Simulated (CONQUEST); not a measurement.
# InPd (Pm-3m) in CONQUEST: further runs

The runs below take InPd through equation of state, with PBE.

Everything below comes from runs of CONQUEST 1.3. Logs are shortened: lines on timing, memory, paths and dates and some standing lists are left out, and cuts for length are marked.

## 1. The crystal as given

Symmetry: Pm-3m, No. 221, cubic system. The conventional cell has a = 3.272 Å, b = 3.272 Å, c = 3.272 Å, α = 90.00°, β = 90.00°, γ = 90.00°. In (site symmetry m-3m) has 8 Pd at 2.83 Å as nearest neighbours. Around Pd (site symmetry m-3m) lie 8 In at 2.83 Å.

The cell comes from a database or a generator and needn't be the stable form of this composition.

## 2. Equation of state, PBE, 16.46 Å³/atom (volume scaled by 0.94)

Conquest_input

```
IO.Title InPd
IO.Coordinates coords.dat
IO.FractionalAtomicCoords T
IO.Iprint 2
IO.Iprint_init 1
General.NumberOfSpecies 2
General.PseudopotentialType hamann
AtomMove.TypeOfRun static
AtomMove.FullStress T
Grid.PointsAlongX 32
Grid.PointsAlongY 32
Grid.PointsAlongZ 32
DM.SolutionMethod diagon
Diag.MPMesh T
Diag.GammaCentred T
Diag.MPMeshX 8
Diag.MPMeshY 8
Diag.MPMeshZ 8
Diag.kT 0.00183747
minE.SCTolerance 1e-6
SC.MaxIters 100
IO.AtomChargeOutput T
%block ChemicalSpeciesLabel
1 114.820 In
2 106.420 Pd
%endblock
```

coords.dat

```
    6.0567477468     0.0000000000     0.0000000000
    0.0000000000     6.0567477468     0.0000000000
    0.0000000000     0.0000000000     6.0567477468
2
  0.0000000000   0.0000000000   0.0000000000 1 T T T
  0.5000000000   0.5000000000   0.5000000000 2 T T T
```

Potentials or basis: PseudoDojo NC PBE, SZ, grid of 32 × 32 × 32 points.

On the command line:

```
OMP_NUM_THREADS=1 Conquest
```

The log of the run:

```text
Simulation cell dimensions:     6.0567 a0 x     6.0567 a0 x     6.0567 a0

      Atomic coordinates (a0)
         Atom         X         Y         Z  Species
            1    0.0000    0.0000    0.0000        1
            2    3.0284    3.0284    3.0284        2

WARNING: matrix size is a prime number      19

WARNING: prime: set block_size_c = block_size_r = 1

         Monkhorst-Pack mesh:   8 x   8 x   8 gamma-centred
        This calculation includes non-local pseudopotentials,
         with a maximum core radius of      8.41238623

    Job title: InPd
    Job to be run: static calculation

    Ground state search:
      Support functions represented with PAO basis
      1:1 PAO to SF mapping
      Non-spin-polarised electrons
      Solving for the K matrix using diagonalisation
      Using Fermi-Dirac smearing

    Integration grid size:     32 x   32 x   32

    Integration grid spacing:  0.189 a0 x 0.189 a0 x 0.189 a0

    Number of species:  2
    --------------------------------------------------------
    |   #  mass (au)  Charge (e)  SF Rad (a0)  NSF  Label  |
    --------------------------------------------------------
    |   1    114.820      13.000        8.707    9  In     |
    |   2    106.420      18.000        7.760   10  Pd     |
    --------------------------------------------------------
          SCF tolerance:                 0.00000100
          SCF iterations:               100

    The functional used will be GGA PBE96

           radial cut-off to be used is taken to be max PAO cut-off radius for this species:    8.412386

           greatest ang. mom. for making density from PAOs:  2

           radial cut-off to be used is taken to be max PAO cut-off radius for this species:    7.492897

           greatest ang. mom. for making density from PAOs:  2
    Minimum blocs/proc is      512. Maximum blocs/proc is      512
    set_atom_dens: In set_atomic_density, electrons :      31.000000000000
 matrix_size & matrix_size_padH =           19          19

    Screened ion int: energy:    -160.479716975163 Ha

    new_SC_potl: Starting.  Tolerance:  0.10000E-05

    PulayMixSC: Starting Pulay mixing, A_up =  0.500 A_dn =  0.500
    PulayMixSC: Spin non-polarised calculation.
          Harris-Foulkes Energy            :      -201.915440212967013 Ha
          GroundState Energy (E-(1/2)TS)   :      -201.915648507344599 Ha
          Free Energy (E-TS)               :      -201.915856801722157 Ha
          DFT Total Energy                 :      -201.910078753724491 Ha
          Total number of electrons        :        30.999999999999780
    PulayMixSC: Pulay iteration     1 residual:              0.12553E-02
          Harris-Foulkes Energy            :      -201.913475549566471 Ha
          GroundState Energy (E-(1/2)TS)   :      -201.913677872265282 Ha
          Free Energy (E-TS)               :      -201.913880194964094 Ha
          DFT Total Energy                 :      -201.912796495358208 Ha
          Total number of electrons        :        31.000009621425441
    PulayMixSC: Pulay iteration     2 residual:              0.63277E-03
          Harris-Foulkes Energy            :      -201.913206663501455 Ha
          GroundState Energy (E-(1/2)TS)   :      -201.913410024956391 Ha
          Free Energy (E-TS)               :      -201.913613386411328 Ha
          DFT Total Energy                 :      -201.913144862136789 Ha
          Total number of electrons        :        31.000013799376081
    PulayMixSC: Pulay iteration     3 residual:              0.27600E-03
          Harris-Foulkes Energy            :      -201.913172815989924 Ha
          GroundState Energy (E-(1/2)TS)   :      -201.913374763912145 Ha
          Free Energy (E-TS)               :      -201.913576711834395 Ha
          DFT Total Energy                 :      -201.913172662970737 Ha
          Total number of electrons        :        31.000018261420074
    PulayMixSC: Pulay iteration     4 residual:              0.74155E-05
          Harris-Foulkes Energy            :      -201.913172700087387 Ha
          GroundState Energy (E-(1/2)TS)   :      -201.913374691592935 Ha
          Free Energy (E-TS)               :      -201.913576683098483 Ha
          DFT Total Energy                 :      -201.913172643845826 Ha
          Total number of electrons        :        31.000018634144638
    PulayMixSC: Pulay iteration     5 residual:              0.30020E-05
          Harris-Foulkes Energy            :      -201.913172700277300 Ha
          GroundState Energy (E-(1/2)TS)   :      -201.913374674309296 Ha
          Free Energy (E-TS)               :      -201.913576648341319 Ha
          DFT Total Energy                 :      -201.913172700243649 Ha
          Total number of electrons        :        31.000018952261399
    PulayMixSC: Pulay iteration     6 residual:              0.98680E-07
    PulayMixSC: Reached SCF tolerance of  0.98680E-07 after      6 iterations
      | Number of electrons      =        31.000019
      |* band energy as 2Tr[K.H] =       -29.390086078203950 Ha
      |  screened ion-ion energy =      -160.479716975163086 Ha
      |  Ha correction           =        -0.006043174429704 Ha
      |  XC correction           =       -12.037326411709754 Ha
      | GS Energy as E-(1/2)TS   =      -201.913374674309296 Ha
      | Free Energy as E-TS      =      -201.913576648341319 Ha
      |* Harris-Foulkes energy   =      -201.913172700277300 Ha
      |* DFT total energy        =      -201.913172700243649 Ha
      |  estimated accuracy      =        -0.000000000033651 Ha

    force: Forces on atoms (Ha/a0)
    force:  Atom   X              Y              Z
    force:     1  -0.0000000000   0.0000000000  -0.0000000000
    force:     2  -0.0000000000   0.0000000000  -0.0000000000

    force: Maximum force :        0.00000000(Ha/a0) on atom         2 in z direction
    force: Force Residual:        0.00000000 Ha/a0
    force: Total stress:        -24.58209568     0.00000000     0.00000000 GPa
                             0.00000000   -24.58209568     0.00000000
                             0.00000000     0.00000000   -24.58209568
    force: Average pressure:     24.58209568 GPa

    force: Finished force
    get_E_and_F: Change in energy during last step of electronic optimisation: -0.18991E-09

    BIBLIOGRAPHY: Please consider citing the following references in the conquest.bib file

    CONQUEST:         Bowler2002pt, Miyazaki2004, Nakata2020
    Basis:            Bowler2019
    DM:               Bowler:2006xr
    Pseudopotentials: Hamann2013, Bowler2019
    XC functional:    Perdew1996

    Warnings written to file Conquest_warnings; please check
```

It took 19 s on 1 thread of Intel Xeon 6975P-C (Granite Rapids), shared host; peak memory 0.29 GiB.

What came out:

```
Free energy            : -5494.3483 eV
Pressure               : 24.6 GPa
Band gap on the k mesh : none (metal or under the smearing width)
```

Caveat: the atomic basis is small; the basis of atomic orbitals isn't converged, which shifts pressures, moduli and gaps.

## 3. Equation of state, PBE, 16.81 Å³/atom (volume scaled by 0.96)

Conquest_input is that of step 2.

coords.dat

```
    6.0994023053     0.0000000000     0.0000000000
    0.0000000000     6.0994023053     0.0000000000
    0.0000000000     0.0000000000     6.0994023053
2
  0.0000000000   0.0000000000   0.0000000000 1 T T T
  0.5000000000   0.5000000000   0.5000000000 2 T T T
```

Potentials or basis: PseudoDojo NC PBE, SZ, grid of 32 × 32 × 32 points.

On the command line:

```
OMP_NUM_THREADS=1 Conquest
```

Run time: 19 s. Hardware: 1 thread of Intel Xeon 6975P-C (Granite Rapids), shared host; peak memory 0.29 GiB.

It converged, with:

- Free energy: -5494.4469 eV
- Pressure: 20.6 GPa
- Band gap on the k mesh: none (metal or under the smearing width)

Caveat: the atomic basis is small; the basis of atomic orbitals isn't converged, which shifts pressures, moduli and gaps.

## 4. Equation of state, PBE, 17.16 Å³/atom (volume scaled by 0.98)

Conquest_input is that of step 3.

coords.dat

```
    6.1414684781     0.0000000000     0.0000000000
    0.0000000000     6.1414684781     0.0000000000
    0.0000000000     0.0000000000     6.1414684781
2
  0.0000000000   0.0000000000   0.0000000000 1 T T T
  0.5000000000   0.5000000000   0.5000000000 2 T T T
```

On the command line:

```
OMP_NUM_THREADS=1 Conquest
```

Wall time 18 s (1 thread of Intel Xeon 6975P-C (Granite Rapids), shared host); peak memory 0.27 GiB.

It converged, with:

```
Free energy            : -5494.5285 eV
Pressure               : 16.8 GPa
Band gap on the k mesh : none (metal or under the smearing width)
```

Caveat: the atomic basis is small; the basis of atomic orbitals isn't converged, which shifts pressures, moduli and gaps.

## 5. Equation of state, PBE, 17.51 Å³/atom

Conquest_input is that of step 4.

coords.dat

```
    6.1829661455     0.0000000000     0.0000000000
    0.0000000000     6.1829661455     0.0000000000
    0.0000000000     0.0000000000     6.1829661455
2
  0.0000000000   0.0000000000   0.0000000000 1 T T T
  0.5000000000   0.5000000000   0.5000000000 2 T T T
```

On the command line:

```
OMP_NUM_THREADS=1 Conquest
```

It took 17 s on 1 thread of Intel Xeon 6975P-C (Granite Rapids), shared host; peak memory 0.27 GiB.

Results (log left out):

| Quantity | Value |
| --- | --- |
| Free energy | -5494.5933 eV |
| Pressure | 13.1 GPa |
| Band gap on the k mesh | none (metal or under the smearing width) |

Caveat: the atomic basis is small; the basis of atomic orbitals isn't converged, which shifts pressures, moduli and gaps.

## 6. Equation of state, PBE, 17.86 Å³/atom (volume scaled by 1.02)

Conquest_input is that of step 5.

coords.dat

```
    6.2239141345     0.0000000000     0.0000000000
    0.0000000000     6.2239141345     0.0000000000
    0.0000000000     0.0000000000     6.2239141345
2
  0.0000000000   0.0000000000   0.0000000000 1 T T T
  0.5000000000   0.5000000000   0.5000000000 2 T T T
```

Potentials or basis: PseudoDojo NC PBE, SZ, grid of 32 × 32 × 32 points.

On the command line:

```
OMP_NUM_THREADS=1 Conquest
```

Wall time 17 s (1 thread of Intel Xeon 6975P-C (Granite Rapids), shared host); peak memory 0.27 GiB.

The run converged. Its results:

| Item | Value |
| --- | --- |
| Free energy | -5494.6451 eV |
| Pressure | 10.6 GPa |
| Band gap on the k mesh | none (metal or under the smearing width) |

Caveat: the atomic basis is small; the basis of atomic orbitals isn't converged, which shifts pressures, moduli and gaps.

## 7. Equation of state, PBE, 18.21 Å³/atom (volume scaled by 1.04)

Conquest_input is that of step 6.

coords.dat

```
    6.2643302939     0.0000000000     0.0000000000
    0.0000000000     6.2643302939     0.0000000000
    0.0000000000     0.0000000000     6.2643302939
2
  0.0000000000   0.0000000000   0.0000000000 1 T T T
  0.5000000000   0.5000000000   0.5000000000 2 T T T
```

On the command line:

```
OMP_NUM_THREADS=1 Conquest
```

Run time: 17 s. Hardware: 1 thread of Intel Xeon 6975P-C (Granite Rapids), shared host; peak memory 0.26 GiB.

Results (log left out):

| Property | Result |
| --- | --- |
| Free energy | -5494.6841 eV |
| Pressure | 7.5 GPa |
| Band gap on the k mesh | none (metal or under the smearing width) |

Caveat: the atomic basis is small; the basis of atomic orbitals isn't converged, which shifts pressures, moduli and gaps.

## 8. Equation of state, PBE, 18.56 Å³/atom (volume scaled by 1.06)

Conquest_input is that of step 7.

coords.dat

```
    6.3042315626     0.0000000000     0.0000000000
    0.0000000000     6.3042315626     0.0000000000
    0.0000000000     0.0000000000     6.3042315626
2
  0.0000000000   0.0000000000   0.0000000000 1 T T T
  0.5000000000   0.5000000000   0.5000000000 2 T T T
```

On the command line:

```
OMP_NUM_THREADS=1 Conquest
```

It took 17 s on 1 thread of Intel Xeon 6975P-C (Granite Rapids), shared host; peak memory 0.26 GiB.

Results (log left out):

```
Free energy            : -5494.7117 eV
Pressure               : 5.2 GPa
Band gap on the k mesh : none (metal or under the smearing width)
```

Caveat: the atomic basis is small; the basis of atomic orbitals isn't converged, which shifts pressures, moduli and gaps.

## 9. Equation of state, PBE

Potentials or basis: PseudoDojo NC PBE, SZ, grid of 32 × 32 × 32 points.

No new run: the results of the series are fitted here.

Results:

```
Equilibrium volume : 19.48 Å³/atom (rough: see the caveat)
Bulk modulus       : 94 GPa (rough)
```

Energy against volume, from the lowest point:
```csv
volume (Å³/atom),energy (meV/atom)
16.462,181.68
16.813,132.41
17.163,91.57
17.513,59.19
17.863,33.31
18.214,13.80
18.564,0.00
```

Caveat: the minimum lies near or beyond the end of the volumes run; the atomic basis is small; the basis of atomic orbitals isn't converged, which shifts pressures, moduli and gaps.
